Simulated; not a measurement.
The computed numbers are results of PBE, scalar-relativistic (no spin polarisation) in a plane-wave PAW code at 420 eV, Γ-centred 10×10×10 mesh, 0.05 eV Gaussian smearing. The datasets are the program's generated set soft_2.

The calculation on CaXSi3, where X is one element, gave:

```
Space group                                           : I4mm (No. 107)
Conventional cell                                     : a = 4.216 Å, b = 4.216 Å, c = 9.902 Å, α = 90.00°, β = 90.00°, γ = 90.00°
Volume                                                : 17.60 Å³/atom
Band gap                                              : zero (metallic)
Density of states at the Fermi level                  : 0.40 states/(eV·atom)
Bader charges                                         : Ca 1.36; X -2.13; Si -0.15, 0.46 e
Formation energy from the elements (0 K, uncorrected) : -0.63 eV/atom
Bulk modulus (Birch–Murnaghan)                        : 109 GPa
Pressure derivative B0′                               : 4.4
```

Sites: Ca on 2a, X on 2a, Si on 2a, Si on 4b.

Question: Which element is X?
A. Os
B. Pt
C. Au
D. Ir

Answer: D. X is Ir, so the compound is CaIrSi3.

The chain of runs began from a structure of the Materials Project database, expanded in volume; all values here are this work's own. Such entries can be computed or ordered models and not known phases.

No spin–orbit coupling, a notable omission for heavy elements. The cell is a metal with an odd number of electrons, and spin polarisation wasn't tried.

Wall-clock times with 5 atoms in the input, where recorded: PBE fixed-volume relaxation (7 runs), 21 to 26 s each; PBE single point, 47 s. They ran on 4 threads of Arm Neoverse V2. Launch command: `dft run input.yaml --threads 4 --pin off --max-ram 7168MiB --backend cpu --events-out ev --progress --plain --runs-dir out`. This isn't a like-for-like benchmark. The hosts were shared with other jobs. The program was a development build.
